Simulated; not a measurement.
# CrB4 (Immm): relaxation of cell and atoms with PBEsol

Aim: the relaxation of cell and atoms of CrB4 with PBEsol.

Everything below comes from runs of the program. Logs are shortened: lines on timing, memory, paths and dates and some standing lists are left out, and cuts for length are marked.

**1. Starting point**

It takes space group Immm (No. 71, orthorhombic). Conventional cell: a = 2.872 Å, b = 4.748 Å, c = 5.486 Å, α = 90.00°, β = 90.00°, γ = 90.00°. Cr (site symmetry mmm) has 12 B at 2.10 to 2.22 Å as nearest neighbours. B (site symmetry m) has 4 B at 1.71 to 1.85 Å as nearest neighbours.

**2. Relaxation of cell and atoms, PBEsol, collinear spin, ferromagnetic start**

Contents of input.yaml:

```yaml
crystal:
  lattice:
    - [-1.43585, 2.3741, 2.7428]
    - [1.43585, -2.3741, 2.7428]
    - [1.43585, 2.3741, -2.7428]
  atoms:
    - { symbol: Cr, position: [0.0, 0.0, 0.0], spin: 3.0 }
    - { symbol: B, position: [0.5374, 0.3441, 0.1933] }
    - { symbol: B, position: [0.4626, 0.6559, 0.8067] }
    - { symbol: B, position: [0.8492, 0.6559, 0.1933] }
    - { symbol: B, position: [0.1508, 0.3441, 0.8067] }
hamiltonian:
  xc: pbesol
  pseudopotentials: { kind: paw }
magnetization:
  spin_polarized: true
kpoints:
  mp_grid: { grid: [11, 11, 11] }
scf:
  occupations: { method: fermi_dirac, width: 0.05 }
output:
  forces: true
  stress: true
  eigenvalues: true
relax:
  f_tol: 0.01
  max_steps: 40
  cell: { stress_tol: 0.05 }
```

Potentials or basis: built-in PAW.

Command:

```bash
dft run input.yaml --threads 2 --pin off --max-ram 5632MiB --backend cpu --events-out ev --progress --plain --runs-dir out
```

What it wrote:

```text
Warning: RAYON_NUM_THREADS=2 ignored (pool sized by the plan → 2); use --threads N
Engine: dft, x86_64-unknown-linux-gnu
Pseudopotentials: kind: paw
Pseudopotential: Cr, paw, valence charge 14, recommended cutoff 420 eV (normal), Cr.paw
Pseudopotential: B, paw, valence charge 3, recommended cutoff 420 eV (normal), B.paw
Functional definition: PBEsol
  exchange = pbesol_x
  correlation = pbesol_c
Crystal: 5 atoms, lattice volume = 37.399 Å³
Basis set: ecut = 420 eV, 747 PW (Γ), exchange–correlation on 54×54×54 points (8 copies of the dense FFT grid, shifted against one another)
Bands: 20, of which v1, the nominal top of the filled ones, is band 13 counted from 1 (12 counted from 0)
Symmetry: 8 space group operations
Space group: Immm (ITA 71), of the structure as read, at distance tolerance 3.3e-5 Å
Magnetic group: BNS 71.533 (UNI 631), of the structure as read, at distance tolerance 3.3e-5 Å
k-points: 216 of 1331
Non-local potential: Cr, projectors of the file, l = 0: 3, l = 1: 2, l = 2: 3, l = 3: 1
Non-local potential: B, projectors of the file, l = 0: 2, l = 1: 2, l = 2: 1
PAW form: soft (Blöchl's): semilocal exchange-correlation on the pseudo side does not see the compensation charge
PAW frozen core: Cr, regenerated for the run's functional, and the local potential with it (the file was generated under x = pbe(κ = 0.804, μ = 0.2195149727645171), c = pbe(β = 0.06672455060314922))
PAW frozen core: B, regenerated for the run's functional, and the local potential with it (the file was generated under x = pbe(κ = 0.804, μ = 0.2195149727645171), c = pbe(β = 0.06672455060314922))
PAW one-centre angular grid: Cr, 590 points (default); XC on 64 Gauss nodes
PAW one-centre angular grid: B, 110 points (default); XC on 64 Gauss nodes
Initial density: superposition of atomic densities (chi_scale 0.1, normalization cell)
Starting moments: Σ|m| = 3 μB on 1 of 5 sites
Initial wavefunctions: pseudopotential atomic-orbital guess
Functional: x = pbesol(κ = 0.804, μ = 0.12345679012345678), c = pbesol(β = 0.046)
SCF iter   1: F=—  HF=-3965.338788 eV  |F-HF|=—  |Δ(HF+E_count)|=         —  Δρ=1.80e-1 (↑1.80e-1 ↓6.51e-2)  dr2=2.31e1  dr2_m=1.88e0  M=0.966 μB ∫|m|=1.669 μB  β_m=0.30  ethr=3.10e-3  ⟨swp⟩=6.0  Hψ=39143  notcnv=0
Mixer restart at iter 1: flushing history
preconditioner: auto → Kerker (q_TF=auto, 2.568 Å⁻¹)  [metal: Δε(μ)=0.015 eV  Ē_g=11.084 eV  σ=0.050 eV  W_gap=0.08  n_scr=14 (ndim 8)  ℏωp=25.8 eV  f_vac=0.000  D(μ)=1.38/eV (n_scr^D=14)]
spin=Collinear: Kerker preconditioning applied to the charge; magnetization (m = ρ↑ − ρ↓) channel mixes plain (no charge-response kernel on spin).
SCF iter   2: F=—  HF=-3961.654600 eV  |F-HF|=—  |Δ(HF+E_count)|=    3.68e0  Δρ=8.78e-2 (↑8.78e-2 ↓3.92e-2)  dr2=5.40e0  dr2_m=6.57e-1  M=0.960 μB ∫|m|=1.746 μB  β_m=0.43  ethr=3.10e-3  ⟨swp⟩=3.0  Hψ=22112  notcnv=0  defer=735
SCF iter   3: F=—  HF=-3960.451345 eV  |F-HF|=—  |Δ(HF+E_count)|=    1.20e0  Δρ=3.70e-2 (↑2.39e-2 ↓3.70e-2)  dr2=2.88e-1  dr2_m=2.20e-1  M=0.730 μB ∫|m|=1.526 μB  β_m=0.71  ethr=3.10e-3  ⟨swp⟩=3.2  Hψ=19484  notcnv=0  defer=792
SCF iter   4: F=—  HF=-3961.727548 eV  |F-HF|=—  |Δ(HF+E_count)|=         —  Δρ=5.71e-2 (↑5.71e-2 ↓4.93e-2)  dr2=5.52e-2  dr2_m=9.59e-1  M=0.016 μB ∫|m|=0.200 μB  β_m=1.00  ethr=1.11e-3  ⟨swp⟩=2.4  Hψ=19690  notcnv=0  defer=808
Mixer restart at iter 4: flushing history
SCF iter   5: F=—  HF=-3961.589613 eV  |F-HF|=—  |Δ(HF+E_count)|=   1.38e-1  Δρ=2.10e-2 (↑1.18e-2 ↓2.10e-2)  dr2=4.60e-1  dr2_m=7.44e-3  M=0.006 μB ∫|m|=0.057 μB  β_m=0.71  ethr=1.92e-4  ⟨swp⟩=2.6  Hψ=17722  notcnv=0  defer=808
[... 115 lines left out ...]
Absolute magnetization: 0.0000 μB (∫|ρ↑−ρ↓|, with the PAW one-centre terms)
Spin contamination: 0.0000 ħ² per cell (⟨S²⟩ above its minimum at these occupations)
Per-site moments (μB) at R_I (Å): [(4.146265343785271e-9, 0.8601014016583621), (-4.5362440225514394e-10, 0.7107066044454531), (-4.5362439343385336e-10, 0.7107066044454535), (-4.536244243072297e-10, 0.7107066044454531), (-4.5362444933099504e-10, 0.7107066044454535)]
Free energy (F): -3961.603935 eV
Harris-Foulkes:  -3961.603935 eV  (|F-HF|=3.64e-12)
Internal energy: -3961.600231 eV  (E = F + TS)
E sigma→0 (E₀):  -3961.602083 eV
Entropy (-TS):   -0.003705 eV (-0.741 meV/atom)
Fermi energy:    13.980544 eV
--- Per-component energies (eV) ---
  E_band       = -136.821430
  E_kinetic    = 545.063825
  E_local      = -1781.589732  (includes V_loc(G=0)·N_el)
  E_nonlocal   = 125.569404
  E_hartree    = 779.862206
  E_xc         = -270.467710
  E_vxc        = -335.185426  (∫ρ·V_xc dr)
  E_paw        = -1469.455842  (= ΣΔE_a)
  E_vpaw       = -250.404130  (= ΣTr[D̂ρ^β])
  E_aug_tail   = 0.000328  (compensation charges beyond the density's cutoff)
  E_ewald      = -1890.801552
  E_core_change = 0.218843  (= ΣΔE_core)
  E_smearing   = -0.003705  (= −TS)
  E_closure    = 0.000000  (closes the sum)
  Σ components = -3961.603935   (vs F -3961.603935, Δ=0.00e0)
--- Forces (eV/Å), atoms counted from 1 ---
  atom   1  Cr     0.00000000     0.00000000    -0.00000000
  atom   2  B      0.00000000    -0.00014015    -0.00020949
  atom   3  B      0.00000000     0.00014015     0.00020949
  atom   4  B      0.00000000    -0.00014015     0.00020949
  atom   5  B      0.00000000     0.00014015    -0.00020949
  max |Σ_I F_I| component: 0.00e0 eV/Å
--- Stress (GPa, compression-positive) ---
       -0.001797       0.000000       0.000000
        0.000000       0.006491       0.000000
        0.000000       0.000000      -0.008806
  P = ⅓ Tr σ = -0.0014 GPa (-0.014 kbar)
--- Band table (eV; the first three rows and the last of 432) ---
  k-point 0 ↑: bands = ["-57.3588", "-28.8826", "-28.8704", "-28.8513", "-0.7167", "5.7787", "8.0738", "8.7701", "8.9492", "9.5359", "11.3139", "11.5522", "13.2219", "17.3069", "18.0602", "18.4834", "18.4898", "18.7151", "19.1177", "20.0360"]
  k-point 1 ↑: bands = ["-57.3572", "-28.8809", "-28.8691", "-28.8678", "-0.5399", "5.7424", "7.6948", "9.0178", "9.0391", "9.9084", "11.1721", "11.2331", "13.0077", "16.9505", "17.5422", "17.8601", "18.0510", "19.3630", "19.4291", "20.3799"]
  k-point 2 ↑: bands = ["-57.3529", "-28.9120", "-28.8762", "-28.8658", "-0.0195", "5.7011", "7.0901", "9.2413", "9.6701", "10.3005", "10.4209", "10.7350", "12.6117", "16.0575", "16.8336", "17.3725", "17.6892", "19.6569", "20.3119", "20.6453"]
  k-point 215 ↓: bands = ["-57.3565", "-28.8895", "-28.8832", "-28.8713", "3.0123", "3.2188", "4.5775", "5.8390", "10.4108", "12.0535", "12.5828", "12.6677", "13.8140", "14.6437", "14.7618", "16.5036", "17.1812", "23.0577", "23.7711", "24.0681"]
--- Relaxed structure (6 steps of the walk, 6 accepted, 2 SCFs on fresh bases) ---
  F+E_penalty+E_count = -3961.60393549 eV   max|allowed force component| = 2.095e-4 eV/Å   (the final SCF, on the basis selected at the relaxed cell)
  cell:  # Å, volume = 36.3868 Å³
    - [-1.4148330990933766, 2.3538889375373073, 2.7314495522209197]
    - [1.4148330990933766, -2.3538889375373073, 2.7314495522209197]
    - [1.4148330990933766, 2.3538889375373073, -2.7314495522209197]
  atoms:
    - { symbol: Cr, position: [8.028583461356207e-20, 7.115224990790074e-20, 9.133584705660842e-21] }
    - { symbol: B, position: [0.5382314672946842, 0.34230670668207575, 0.19592476061260855] }
    - { symbol: B, position: [0.4617685327053158, 0.6576932933179245, 0.8040752393873913] }
    - { symbol: B, position: [0.853618053930533, 0.6576932933179245, 0.1959247606126086] }
    - { symbol: B, position: [0.1463819460694669, 0.3423067066820755, 0.8040752393873913] }
```

It took 2 min on 2 threads of Intel Xeon Platinum 8488C (Sapphire Rapids), shared host; peak memory 0.59 GiB.

Results:

```yaml
Free_energy: -3961.6039 eV
Relaxed_volume: 7.28 Å³/atom
Relaxed_cell: a = 3.873 Å, b = 3.873 Å, c = 3.873 Å, α = 137.15°, β = 105.15°, γ = 90.31°
Space_group_after_relaxing_to_0.05_Å: Immm (No. 71)
Energy_gained_by_relaxing: 8.5 meV/atom
Ionic_steps: 8
Pressure_after_relaxing: 0.0 GPa
Band_gap_on_the_k_mesh: none (metal or under the smearing width)
Net_moment: 0.00 μB per cell
Absolute_moment: 0.00 μB per cell
```

Step by step:
```csv
step,energy change (eV),largest force (eV/Å),volume (Å³)
1,0.0000,0.4802,37.40
2,-0.0332,0.2905,36.77
3,-0.0437,0.0515,36.30
4,-0.0440,0.0111,36.37
5,-0.0440,0.0007,36.39
6,-0.0425,0.0005,36.39
7,-0.0425,0.0002,36.39
8,-0.0425,0.0003,36.39
```

Final structure:
```
Cr B
1.0
    -1.41483    2.35389    2.73145
     1.41483   -2.35389    2.73145
     1.41483    2.35389   -2.73145
Cr B
1 4
Direct
  0.00000 0.00000 0.00000
  0.53823 0.34231 0.19592
  0.46177 0.65769 0.80408
  0.85362 0.65769 0.19592
  0.14638 0.34231 0.80408
```

Caveat: the starting moments collapsed, and a magnetic state may lie lower; the plane-wave basis is chosen anew once the cell has moved, so the energies of steps on either side of that aren't comparable; the PAW data sets come from PBE, with cores solved anew for the run's functional, which leaves a small shift of forces and pressure; the starting moments weren't kept.

**3. For comparison**

An earlier run on the cell as given: functional PBEsol; potentials or basis built-in PAW; cutoff 420 eV (not typed: the program's choice for these potentials); k mesh 11 × 11 × 11; occupations fermi-dirac, width 0.05 eV; collinear spin, ferromagnetic start; starting moments [3.0, 0.0, 0.0, 0.0, 0.0] μB.

* Pressure: -7.2 GPa
* Largest force: 0.480 eV/Å
* Band gap on the k mesh: none (metal or under the smearing width)
* Net moment: 0.00 μB per cell
* Absolute moment: 0.00 μB per cell
